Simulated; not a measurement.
LiBr, DFT, r2SCAN, all-electron PAW with datasets made for the crystal, scalar-relativistic, run on 1 thread of Arm Neoverse V2 on a shared host.

Structure from Materials Project entry mp-23259 (possibly hypothetical), not relaxed further. The listed cell was then made from it by scaling, straining or moving an atom.

Command: `dft run input.yaml --threads 1 --pin off --max-ram 2048MiB --backend cpu --events-out ev --progress --plain --runs-dir out`

```yaml
crystal:
  lattice:
    - [0.0, 2.7760902266, 2.7760902266]
    - [2.7760902266, 0.0, 2.7760902266]
    - [2.7760902266, 2.7760902266, 0.0]
  atoms:
    - { symbol: Li, position: [0.0, 0.0, 0.0] }
    - { symbol: Br, position: [0.5, 0.5, 0.5] }
kpoints:
  mp_grid: { grid: [10, 10, 10] }
scf:
  occupations: { method: fermi_dirac, width: 0.03 }
hamiltonian:
  xc: r2scan
  pseudopotentials: { kind: all_electron, datasets: crystal }
output:
  forces: true
  stress: true
  eigenvalues: true
  efg: { contact_densities: true }
```

How large is the problem that the program sets up?

47 irreducible k-points, 259 plane waves at Γ, 8 bands.

About how long does it take?

4.6 s of wall time for 8 SCF iterations. Times on shared machines scatter by tens of per cent.

And the same cell and mesh by all-electron LAPW, asked for forces, stress, eigenvalues, on the same hardware?

5.9 s.

And the same cell and mesh by PAW with the default files, asked for forces, stress, eigenvalues, efg, on the same hardware?

4.2 s.
